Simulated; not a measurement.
# FeNi: the easy axis

An exercise on one series of results from a longer session: the logs are not shown, and one member is left open.

Computed with an electronic-structure code (DFT PBE, with the methods named in each step, unless a step's input says otherwise).

1 further run of the same task is left out (set aside as unsound or not needed).

### The structure to begin with

Symmetry: R-3m, No. 166, trigonal system. Conventional cell: a = 2.516 Å, b = 2.516 Å, c = 12.395 Å, α = 90.00°, β = 90.00°, γ = 120.00°. Around Fe (site symmetry -3m) lie 6 Fe at 2.52 Å and 6 Ni at 2.53 Å. Ni (site symmetry -3m) is surrounded by 6 Ni at 2.52 Å and 6 Fe at 2.53 Å.

Coordinates:

```cif
data_structure
_symmetry_space_group_name_H-M 'P 1'
_symmetry_Int_Tables_number 1
_cell_length_a 4.3795
_cell_length_b 4.3795
_cell_length_c 4.3795
_cell_angle_alpha 33.384
_cell_angle_beta 33.384
_cell_angle_gamma 33.384
_cell_volume 22.65
loop_
_atom_site_label
_atom_site_type_symbol
_atom_site_fract_x
_atom_site_fract_y
_atom_site_fract_z
_atom_site_occupancy
Fe1 Fe 0.00000 0.00000 0.00000 1
Ni1 Ni 0.50000 0.50000 0.50000 1
```

Atoms are numbered in the order of the input: Fe1, Ni2.

The first run:

input.yaml reads:

```yaml
crystal:
  lattice:
    - [1.2579322376, 0.726267516, 4.1316480627]
    - [-1.2579322376, 0.726267516, 4.1316480627]
    - [0.0, -1.452535032, 4.1316480627]
  atoms:
    - { symbol: Fe, position: [0.0, 0.0, 0.0], spin: 3.0 }
    - { symbol: Ni, position: [0.5, 0.5, 0.5], spin: 1.5 }
magnetization:
  spin_polarized: true
kpoints:
  mp_grid: { grid: [11, 11, 11] }
scf:
  occupations: { method: fermi_dirac, width: 0.05 }
  lower_state_search: "off"
hamiltonian:
  xc: pbe
  pseudopotentials: { kind: paw }
output:
  forces: true
  stress: true
  eigenvalues: true
  write_density: true
  write_potential: true
  elf: true
  volumetric_format: npy
```

Run with:

```bash
$ dft run input.yaml --threads 3 --pin off --max-ram 6144MiB --backend cpu --events-out ev --progress --plain --runs-dir out
```

Among the steps run: Collinear moments without spin-orbit coupling, PAW; Collinear moments without spin-orbit coupling, LAPW; Spin-orbit coupling in one pass over the collinear state, moments along 100, LAPW; Spin-orbit coupling in one pass over the collinear state, moments along 210, LAPW; Spin-orbit coupling, moments along 001, LAPW; Spin-orbit coupling, moments along 100, LAPW; Spin-orbit coupling, moments along 001, PAW; Spin-orbit coupling, moments along 100, PAW.

One table of the session follows, with a row left open; its other results are not shown here.

```
               method  direction  largest spin moment (μB)
       LAPW, one pass        100                      2.57
       LAPW, one pass        210                      2.57
LAPW, self-consistent        001                      2.56
LAPW, self-consistent        100                      2.57
 PAW, self-consistent        001                      2.54
 PAW, self-consistent        100                         ?
```

**Question.** Estimate the row for PAW, self-consistent, 100.

The run gave: largest spin moment (μB): 2.55. In the column «largest spin moment (μB)» it lies between PAW, self-consistent, 001 (2.54) and LAPW, self-consistent, 001 (2.56).

Limits of these values: Shape anisotropy and temperature are left out.

Time and hardware: 8 timed runs behind this (inputs of 2 atoms) needed 12 s to 7.3 min of wall time each (median 99 s), on 3 threads of Arm Neoverse V1. The hosts were shared, so the times are rough. The program was a development build.
